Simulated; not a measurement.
## Debugging a calculation of Hf$_{3}$N$_{2}$

The input below was meant for crystalline Hf$_{3}$N$_{2}$, with r2SCAN, plane waves and PAW.

```yaml
crystal:
  lattice:
    - [1.5994260774, 0.9234290764, 7.7548432223]
    - [-1.5994260774, 0.9234290764, 7.7548432223]
    - [0.0, -1.8468581527, 7.7548432223]
  atoms:
    - { symbol: Hf, position: [0.77941866, 0.77941866, 0.77941866] }
    - { symbol: Hf, position: [0.22058134, 0.22058134, 0.22058134] }
    - { symbol: Hf, position: [0.0, 0.0, 0.0] }
    - { symbol: "N", position: [0.61191553, 0.61191553, 0.61191553] }
    - { symbol: "N", position: [0.38808447, 0.38808447, 0.38808447] }
basis:
  ecutwfc: 500
kpoints:
  mp_grid: { grid: [1, 1, 1] }
hamiltonian:
  xc: r2scan
scf:
  occupations: { method: gaussian, width: 0.1 }
output:
  forces: true
  stress: true
  eigenvalues: true
```

Command:

```bash
dft run input.yaml --threads 1 --pin off --max-ram 2560MiB --backend cpu --events-out ev --progress --plain --runs-dir out
```

Output, shortened (HF is the Harris–Foulkes energy, dr2 the density residual in eV):

```text
Pseudopotential: N, paw, valence charge 5, recommended cutoff 500 eV (meta_gga)
Crystal: 5 atoms, lattice volume = 68.721 Å³
Basis set: ecut = 500 eV, 1733 PW (Γ), FFT grids on a1−a3, a2−a3, a3, exchange–correlation on 96×96×240 points (64 copies of the dense FFT grid, shifted against one another)
Bands: 53, of which v1, the nominal top of the filled ones, is band 44 counted from 1 (43 counted from 0)
Symmetry: 12 space group operations
Space group: R-3m (ITA 166), of the structure as read, at distance tolerance 4.1e-5 Å
k-points: 1
PAW frozen core: Hf, regenerated for the run's functional (the file was generated under x = pbe(κ = 0.804, μ = 0.2195), c = pbe(β = 0.0667))
PAW frozen core: N, regenerated for the run's functional (the file was generated under x = pbe(κ = 0.804, μ = 0.2195), c = pbe(β = 0.0667))
Initial density: superposition of atomic densities, corrected by the library's trained network
SCF iter   1: HF=-47968.479387 eV  Δρ=7.47e-2  dr2=3.96e0  dr2_τ=7.90e-1
SCF iter   2: HF=-47968.719667 eV  Δρ=4.09e-2  dr2=7.57e-1  dr2_τ=9.71e-2
SCF iter   3: HF=-47968.842520 eV  Δρ=2.22e-2  dr2=2.42e-1  dr2_τ=8.86e-3
SCF iter   4: HF=-47968.918794 eV  Δρ=5.66e-3  dr2=2.67e-2  dr2_τ=5.29e-3
automatic band count: iteration 4 solves 51 bands in place of 53: the levels show a gap, and the empty bands left out lie too high to hold charge; the band table lists the bands solved (type scf.n_extra_bands for more)
   ...
SCF iter   9: HF=-47968.901831 eV  Δρ=3.97e-5  dr2=8.75e-7  dr2_τ=6.20e-8
SCF iter  10: HF=-47968.901831 eV  Δρ=1.30e-5  dr2=1.59e-7  dr2_τ=2.03e-8
SCF iter  11: F=-47968.901831 eV  HF=-47968.901831 eV  Δρ=2.56e-6  dr2=3.65e-9  dr2_τ=6.15e-10
SCF 1 converged in 11 iterations: F = -47968.901831 eV  dr2 = 3.65e-9
SCF converged after 11 iterations
Free energy (F): -47968.901831 eV
E sigma→0 (E₀):  -47968.901831 eV
Entropy (-TS):   -0.000000 eV (-0.000 meV/atom)
Fermi energy:    22.928456 eV
--- Forces (eV/Å), atoms counted from 1 ---
  atom   1  Hf     0.00000000    -0.00000000    -4.04746519
  atom   2  Hf    -0.00000000     0.00000000     4.04746519
  atom   3  Hf     0.00000000     0.00000000     0.00000000
  atom   4  N     -0.00000000     0.00000000     2.17749727
  atom   5  N     -0.00000000    -0.00000000    -2.17749727
--- Stress (GPa, compression-positive) ---
       27.457543       0.000000      -0.000000
       -0.000000      27.457543      -0.000000
        0.000000      -0.000000      27.083812
  P = ⅓ Tr σ = 27.3330 GPa (273.330 kbar)
```

**Question.** The run finished without an error. What is wrong all the same?

**Answer.** The fault is one k-point for a metal. One point can't sample a Fermi surface. The cure is a converged mesh.

The change to the input:

```diff
 kpoints:
-  mp_grid: { grid: [1, 1, 1] }
+  mp_grid: { grid: [12, 12, 12] }
```

The mended run converges, with a pressure of 1.99 GPa, a largest force of 0.131 eV/Å, no gap. The faulty run's energy lay 1.59 eV per atom higher.

The mended run took 65 s on 1 thread of Oxide Virtual Turin-like Processor (Zen 5), with other jobs on the host, peak memory 0.96 GiB.